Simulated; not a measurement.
## Sr on a Pb site in TePb, calculated

Computed with a plane-wave PAW code (scalar-relativistic, PAW set soft_2): PBEsol, no spin polarisation, 420 eV cutoff, k-mesh 2×2×2 shifted by half a step.

The relaxed host crystal (Kohn–Sham gap 0.65 eV):

```
Te Pb
1.0
     0.00000    3.22275    3.22275
     3.22275    0.00000    3.22275
     3.22275    3.22275    0.00000
Te Pb
1 1
Cartesian
  0.0000 0.0000 0.0000
  3.2228 3.2228 3.2228
```

Supercell of 32 atoms, rows of the matrix [[1,1,-3],[-3,1,1],[1,1,1]] times the cell vectors; Sr on a Pb site at (0.500, 0.500, 0.500) in fractions of the cell above. Atoms are relaxed at the host's cell.

Distances from the Sr atom (Å), by shell of the perfect crystal:

```csv
shell,perfect crystal,"relaxed, charge 0"
6 Te,3.22,3.26
```

| charge | gap of the cell on the mesh (eV) | carriers |
| --- | --- | --- |
| 0 | 1.54 | none in the bands |

On this mesh the host's own supercell has a gap of 1.67 eV.

Formation energy of the neutral defect: -2.50 eV, taking atoms from and to the elements' standard states (no corrections for gases), so it belongs to those chemical potentials alone.

A negative value doesn't mean that the atoms enter by themselves: with the elements as reservoirs, compounds of them would form first.

Caveats: semilocal functionals make gaps too small, which shifts levels too; small supercell, so energies and levels can be off by tenths of an eV; the atoms kept the symmetry of the start, so a distorted state could lie lower.

Strontium replaces lead as an isovalent cation: both are divalent, which explains why the neutral cell has no carriers in the bands. The Sr–Te distances grow only from 3.22 to 3.26 Å, in line with the larger lattice of SrTe. The negative formation energy of -2.50 eV mainly reflects how much more electropositive strontium is than lead, and hence its more strongly ionic bonding to tellurium.

The host gap of 0.65 eV is larger than the measured one, although semilocal functionals usually err the other way. The likely cause is the missing spin-orbit coupling, which in PbTe lowers the Pb 6p conduction-band edge considerably. The drop from 1.67 to 1.54 eV on substitution also runs against the known widening of the PbTe gap by strontium. These mesh gaps lie far above the host's own gap, so the sampled points evidently miss the band edges at L. The drop probably reflects shifts and mixing of states away from those edges, and doesn't support a narrowing of the fundamental gap.

Time and hardware: 4 of the runs behind this (inputs of 2 to 32 atoms) took 1.2 to 29 s of wall time each, on 8 threads of Arm Neoverse V2. For example: PBEsol cell relaxation (2 atoms), 1.9 s; PBEsol single point (32 atoms), 6.2 s; PBEsol relaxation (32 atoms), 29 s. Launch command: `dft run input.yaml --threads 8 --pin off --max-ram 16384MiB --backend cpu --events-out ev --progress --plain --runs-dir out`. The times give a sense of scale, and aren't a controlled comparison. The machines were shared, so the times are rough. The program was a development build.
